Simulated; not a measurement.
A relaxation computed with an electronic-structure code, from input to last step.

```yaml
crystal:
  lattice:
    - [2.7188894337, 0.0, 0.0]
    - [0.0, 2.7188894337, 0.0]
    - [0.0, 0.0, 7.8139630455]
  atoms:
    - { symbol: Al, position: [0.0, 0.0, 0.5] }
    - { symbol: Al, position: [0.5, 0.5, 0.225516471] }
    - { symbol: Al, position: [0.5, 0.5, 0.774483529] }
    - { symbol: Cu, position: [0.0, 0.0, 0.0] }
basis:
  ecutwfc: 420
kpoints:
  mp_grid: { grid: [18, 18, 8] }
hamiltonian:
  xc: pbe
scf:
  occupations: { method: gaussian, width: 0.1 }
output:
  forces: true
  stress: true
  eigenvalues: true
  write_density: true
  write_potential: true
  elf: true
  volumetric_format: npy
relax:
  adjacent_minimum: "off"
  f_tol: 0.008
  max_steps: 40
  cell: { stress_tol: 0.015, fix: [a, b, gamma] }
```

```bash
dft run input.yaml --threads 1 --pin off --max-ram 2560MiB --backend cpu --events-out ev --progress --plain --runs-dir out
```

Theory: DFT PBE, scalar-relativistic, plane waves, PAW.

Of 5 frames 4 are shown, positions in Å and forces in eV/Å; the SCF threshold varies from step to step. Steps run on the plane waves of an earlier cell, with a Pulay correction in the pressure. The basis is chosen afresh for the last frame, the zero of the energies, and at times for earlier ones too; energy and pressure step there, also at an unchanged geometry.

```xyz
4
Lattice="2.7189 0.0000 0.0000 0.0000 2.7189 0.0000 0.0000 0.0000 7.8140" Properties=species:S:1:pos:R:3:forces:R:3 pbc="T T T" step=1 free_energy_over_end_meV_per_atom=0.30 pressure_GPa=4.64
Al    0.0000    0.0000    3.9070    0.0000    0.0000    0.0000
Al    1.3594    1.3594    1.7622    0.0000    0.0000    0.0496
Al    1.3594    1.3594    6.0518    0.0000    0.0000   -0.0496
Cu    0.0000    0.0000    0.0000    0.0000    0.0000    0.0000
4
Lattice="2.7189 0.0000 0.0000 0.0000 2.7189 0.0000 0.0000 0.0000 7.7616" Properties=species:S:1:pos:R:3:forces:R:3 pbc="T T T" step=2 free_energy_over_end_meV_per_atom=0.01 pressure_GPa=5.24
Al    0.0000    0.0000    3.8808    0.0000    0.0000    0.0000
Al    1.3594    1.3594    1.7619    0.0000    0.0000   -0.0227
Al    1.3594    1.3594    5.9997    0.0000    0.0000    0.0227
Cu    0.0000    0.0000    0.0000    0.0000    0.0000    0.0000
4
Lattice="2.7189 0.0000 0.0000 0.0000 2.7189 0.0000 0.0000 0.0000 7.7769" Properties=species:S:1:pos:R:3:forces:R:3 pbc="T T T" step=3 free_energy_over_end_meV_per_atom=-0.03 pressure_GPa=5.06
Al    0.0000    0.0000    3.8885    0.0000    0.0000    0.0000
Al    1.3594    1.3594    1.7619    0.0000    0.0000    0.0000
Al    1.3594    1.3594    6.0151    0.0000    0.0000    0.0000
Cu    0.0000    0.0000    0.0000    0.0000    0.0000    0.0000
4
Lattice="2.7189 0.0000 0.0000 0.0000 2.7189 0.0000 0.0000 0.0000 7.7764" Properties=species:S:1:pos:R:3:forces:R:3 pbc="T T T" step=5 free_energy_over_end_meV_per_atom=0.00 pressure_GPa=5.07
Al    0.0000    0.0000    3.8882    0.0000    0.0000    0.0000
Al    1.3594    1.3594    1.7618    0.0000    0.0000   -0.0003
Al    1.3594    1.3594    6.0146    0.0000    0.0000    0.0003
Cu    0.0000    0.0000    0.0000    0.0000    0.0000    0.0000
```

It took 76 s on 1 thread of Arm Neoverse V2 (shared host), peak memory 0.52 GiB.